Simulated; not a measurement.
# What a change of settings does to a run on NiO₂

Structure from Materials Project entry mp-510753 (possibly hypothetical), not relaxed further.

First run: DFT, PBE, all-electron PAW with datasets made for the crystal, scalar-relativistic.

Command: `dft run input.yaml --threads 1 --pin off --max-ram 4096MiB --backend cpu --events-out ev --progress --plain --runs-dir out` The run took about 30 s on 1 thread of a shared machine.

```yaml
crystal:
  lattice:
    - [2.798781865, 0.0, 0.0]
    - [-1.3993909325, 2.4238161948, 0.0]
    - [0.0, 0.0, 4.618273]
  atoms:
    - { symbol: Ni, position: [0.0, 0.0, 0.5] }
    - { symbol: O, position: [0.6666666667, 0.3333333333, 0.706039] }
    - { symbol: O, position: [0.3333333333, 0.6666666667, 0.293961] }
kpoints:
  mp_grid: { grid: [11, 11, 6] }
  band_path:
    path:
      - [0.0, 0.0, 0.0]
      - [0.5, 0.0, 0.0]
      - [0.3333333333, 0.3333333333, 0.0]
      - [0.0, 0.0, 0.0]
      - [0.0, 0.0, 0.5]
      - [0.5, 0.0, 0.5]
      - [0.3333333333, 0.3333333333, 0.5]
      - [0.0, 0.0, 0.5]
      - [0.5, 0.0, 0.5]
    npoints: 8
scf:
  occupations: { method: fermi_dirac, width: 0.02 }
hamiltonian:
  xc: pbe
  pseudopotentials: { kind: all_electron, datasets: crystal }
output:
  forces: true
  stress: true
  eigenvalues: true
  efg: { contact_densities: true }
```

Result: converged; pressure 2.87 GPa; largest force 0.044 eV/Å; gap on the k mesh 0.97 eV (the mesh can miss the band edges); 10 SCF iterations.

The input is then changed:

```diff
@@ -27,4 +27,5 @@
   xc: pbe
   pseudopotentials: { kind: all_electron, datasets: crystal }
+  hubbard: { sites: [{ species: Ni, l: d, u_eff: 4.0 }], double_counting: fll }
 output:
   forces: true
```

(1) What does the second run give?

Answers

(1) It was refused before any iteration. The program says:
```
Error: 2 input errors — fix all and re-run
  2. hamiltonian.pseudopotentials.datasets: crystal with hamiltonian.hubbard without hamiltonian.hubbard.projectors: augmentation-sphere — beside datasets made for the crystal a Hubbard term projects on shells inside the augmentation spheres: set hamiltonian.hubbard.projectors: augmentation-sphere, with a U that was fitted under it, at the same cutoff radius
```
